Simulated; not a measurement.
# ZrBrN: settings compared

Input:

```yaml
crystal:
  lattice:
    - [4.097099, 0.0, 0.0]
    - [0.0, 3.564556, 0.0]
    - [0.0, 0.0, 8.661045]
  atoms:
    - { symbol: Zr, position: [0.0, 0.5, 0.095] }
    - { symbol: Zr, position: [0.5, 0.0, 0.905] }
    - { symbol: "N", position: [0.0, 0.0, 0.965] }
    - { symbol: "N", position: [0.5, 0.5, 0.035] }
    - { symbol: Br, position: [0.0, 0.0, 0.35] }
    - { symbol: Br, position: [0.5, 0.5, 0.65] }
  symmetry: { tolerance: 0.0003 }
kpoints:
  mp_grid: { grid: [5, 5, 2], shift: [0, 0, 0] }
magnetization:
  spin_polarized: false
scf:
  occupations: { method: fermi_dirac }
hamiltonian:
  pseudopotentials: { kind: paw }
  xc: pbe
basis:
  ecutwfc: 420
output:
  forces: true
  stress: true
  eigenvalues: true
```

The command:

```bash
dft run input.yaml --threads 1 --pin off --max-ram 2560MiB --backend cpu --events-out ev --progress --plain --runs-dir out
```

Origin of the cell: a database entry, scaled a little.

The smearing width isn't typed, so it takes its default of 0.1 eV.

Output of this run (shortened):

```
Pseudopotentials: kind: paw
Pseudopotential: Zr, paw, valence charge 12, recommended cutoff 420 eV (normal), Zr.paw
Pseudopotential: N, paw, valence charge 5, recommended cutoff 420 eV (normal), N.paw
Pseudopotential: Br, paw, valence charge 7, recommended cutoff 420 eV (normal), Br.paw
Functional definition: PBE
  exchange = pbe_x(kappa = kappa, mu = beta*pi^2/3)
  correlation = pbe_c(beta = beta)
Crystal: 6 atoms, lattice volume = 126.489 Å³
Basis set: ecut = 420 eV, 2423 PW (Γ), exchange–correlation on 60×48×120 points (8 copies of the dense FFT grid, shifted against one another)
Bands: 30, of which v1, the nominal top of the filled ones, is band 24 counted from 1 (23 counted from 0)
Symmetry: 8 space group operations
Space group: Pmmn (ITA 59), of the structure as read, at distance tolerance 1.5e-3 Å
[… 7 lines left out …]
Initial density: superposition of atomic densities (neutral atoms: chi_scale 0, normalization atom), corrected by the library's trained network
Functional: x = pbe(κ = 0.804, μ = 0.219515), c = pbe(β = 0.066725)
SCF iter   1: F=—  HF=-14711.611016 eV  Δρ=2.11e-3  dr2=5.31e-3
SCF iter   2: F=—  HF=-14711.611977 eV  Δρ=1.11e-3  dr2=7.22e-4
SCF iter   3: F=—  HF=-14711.612854 eV  Δρ=3.20e-4  dr2=7.51e-5
SCF iter   4: F=—  HF=-14711.612979 eV  Δρ=7.86e-5  dr2=7.71e-6
SCF iter   5: F=—  HF=-14711.612982 eV  Δρ=4.74e-5  dr2=3.69e-6
SCF iter   6: F=—  HF=-14711.612982 eV  Δρ=9.19e-6  dr2=1.93e-7
SCF iter   7: F=-14711.612982 eV  HF=-14711.612982 eV  Δρ=1.98e-6  dr2=9.43e-9
SCF 1 converged in 7 iterations: F = -14711.612982 eV  dr2 = 9.43e-9
SCF converged after 7 iterations
Free energy (F): -14711.612982 eV
Harris-Foulkes:  -14711.612982 eV  (|F-HF|=9.60e-9)
Internal energy: -14711.612918 eV  (E = F + TS)
E sigma→0 (E₀):  -14711.612950 eV
Entropy (-TS):   -0.000064 eV (-0.011 meV/atom)
Fermi energy:    7.203717 eV
--- Per-component energies (eV) ---
  E_band       = -361.772155
  E_kinetic    = 1201.475145
  E_local      = -4420.039894  (includes V_loc(G=0)·N_el)
  E_nonlocal   = 386.470671
  E_hartree    = 1718.356513
  E_xc         = -976.228729
  E_vxc        = -746.567114  (∫ρ·V_xc dr)
  E_paw        = -10654.204929  (= ΣΔE_a)
  E_vpaw       = -219.822843  (= ΣTr[D̂ρ^β])
  E_aug_tail   = 0.000238  (compensation charges beyond the density's cutoff)
  E_ewald      = -1967.441933
  E_smearing   = -0.000064  (= −TS)
  Σ components = -14711.612982   (vs F -14711.612982, Δ=0.00e0)
--- Forces (eV/Å), atoms counted from 1 ---
  atom   1  Zr     0.000000     0.000000     2.164527
  atom   2  Zr     0.000000     0.000000    -2.164527
  atom   3  N      0.000000     0.000000    -0.003775
  atom   4  N      0.000000     0.000000     0.003775
  atom   5  Br     0.000000     0.000000    -0.854912
  atom   6  Br     0.000000     0.000000     0.854912
  max |Σ_I F_I| component: 1.11e-16 eV/Å
--- Stress (GPa, compression-positive) ---
        7.708303       0.000000       0.000000
        0.000000       5.285506       0.000000
        0.000000       0.000000       0.439621
  P = ⅓ Tr σ = 4.4778 GPa (44.778 kbar)
```

The same input was run again with these changes:

1. `hamiltonian.dispersion` default → d3bj; `basis.xc_grid` default → 2; `magnetization` { spin_polarized: false } → { spin_polarized: true } (starts: flip); typed moments: none
2. `hamiltonian.hubbard` default → { sites: [{ species: Zr, l: d, u_eff: 5.0 }], double_counting: fll }
3. `basis.ecutwfc` 420 → "51.4 Ry"; `scf.occupations.method` fermi_dirac → gaussian; `scf.occupations.width` default → 0.1; `hamiltonian.xc` pbe → r2scan
4. `basis.ecutwfc` 420 → "30 meV"; `scf.max_iter` default → 80

| run | end | SCF iterations | P (GPa) | max force component (eV/Å) | moment (μB) | ΔE(σ→0) (meV/atom) |
| --- | --- | --- | --- | --- | --- | --- |
| base | converged | 7 | 4.48 | 2.165 | – | 0 |
| 1 | converged | 15 | 2.25 | 2.154 | 0.00 | – |
| 2 | converged | 12 | 8.17 | 2.621 | – | – |
| 3 | converged | 7 | 3.44 | 2.280 | – | – |
| 4 | input refused | 0 | – | – | – | – |

Energies are compared only where functional, datasets, charge and starting cell are the same.

Caveats of the base run: the database entry stands far from equilibrium and may be faulty.

Run 1: spin is on but no moment was typed.

The base run took 4.8 s on 1 thread of Intel(R) Xeon(R) Platinum 8259CL CPU @ 2.50GHz (Skylake/Cascade Lake), on a shared host, peak memory 0.53 GiB, from the program's own first density.
